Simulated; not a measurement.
## Point defect: Na interstitial in AlN

Method: DFT PBE, scalar-relativistic, plane waves, PAW. Settings: 420 eV cutoff, 2×2×2 k-mesh, shifted by half a step, Gaussian smearing of 0.01 eV, collinear spin in charge 0 alone.

Host crystal, relaxed:

```xyz
4
Lattice="3.1302 0.0000 0.0000 -1.5651 2.7108 0.0000 0.0000 0.0000 5.0180" Properties=species:S:1:pos:R:3 pbc="T T T"
Al    1.5651    0.9036    2.5052
Al    0.0000    1.8072    5.0142
N     1.5651    0.9036    4.4197
N     0.0000    1.8072    1.9107
```

Supercell of 48 atoms, rows in host cell vectors: 0 -2 1; 2 2 1; -2 0 1. Atoms relax at the host's cell, keeping the symmetry that the supercell leaves at the site. The cell is small, so energies carry finite-size errors of tenths of an eV. The host's Kohn–Sham gap is 4.03 eV.

Defect: Na interstitial at (0.000, 0.000, 0.458) of the host cell, charge 0.

Problem. Give the relaxed supercell.

Solution.
```
Al N Na
1.0
     3.13021   -5.42168    5.01804
     3.13021    5.42168    5.01804
    -6.26042    0.00000    5.01804
Al N Na
24 24 1
Direct
  0.66178 0.33322 0.50181
  0.99846 0.66970 0.82951
  0.33322 0.50181 0.66178
  0.83600 0.49930 0.16635
  0.15797 0.34217 0.97256
  0.50181 0.66178 0.33322
  0.82951 0.99846 0.66970
  0.16635 0.83600 0.49930
  0.49930 0.16635 0.83600
  0.66970 0.82951 0.99846
  0.97256 0.15797 0.34217
  0.34217 0.97256 0.15797
  0.66673 0.49984 0.83161
  0.99905 0.83280 0.16521
  0.33281 0.66088 0.99374
  0.83161 0.66673 0.49984
  0.16448 0.50785 0.33488
  0.49984 0.83161 0.66673
  0.83280 0.16521 0.99905
  0.16521 0.99905 0.83280
  0.50785 0.33488 0.16448
  0.66088 0.99374 0.33281
  0.99374 0.33281 0.66088
  0.33488 0.16448 0.50785
  0.78983 0.46034 0.62474
  0.12728 0.79272 0.95946
  0.46034 0.62474 0.78983
  0.95898 0.62874 0.29367
  0.29094 0.45934 0.12071
  0.62474 0.78983 0.46034
  0.95946 0.12728 0.79272
  0.29367 0.95898 0.62874
  0.62874 0.29367 0.95898
  0.79272 0.95946 0.12728
  0.12071 0.29094 0.45934
  0.45934 0.12071 0.29094
  0.45771 0.29394 0.62997
  0.79607 0.62475 0.95882
  0.12184 0.46698 0.77731
  0.62997 0.45771 0.29394
  0.96091 0.29137 0.12592
  0.29394 0.62997 0.45771
  0.62475 0.95882 0.79607
  0.95882 0.79607 0.62475
  0.29137 0.12592 0.96091
  0.46698 0.77731 0.12184
  0.77731 0.12184 0.46698
  0.12592 0.96091 0.29137
  0.22175 0.22175 0.22175
```
Around the defect: 3 N at 2.11 Å, 3 Al at 2.23 Å, 3 N at 2.30 Å. The run ended with a moment of 0.50 μB, which may not be the ground spin state.

Wall time of the runs, where recorded: PBE single point (48 atoms), 3.9 s; PBE relaxation (2 runs, 49 atoms), 27 s to 2.3 min each. They ran on 4 threads of Arm Neoverse V2. Launch command: `dft run input.yaml --threads 4 --pin off --max-ram 6144MiB --backend cpu --events-out ev --progress --plain --runs-dir out`. The times give a sense of scale, and aren't a controlled comparison. The machines were shared, and the program was a development build.
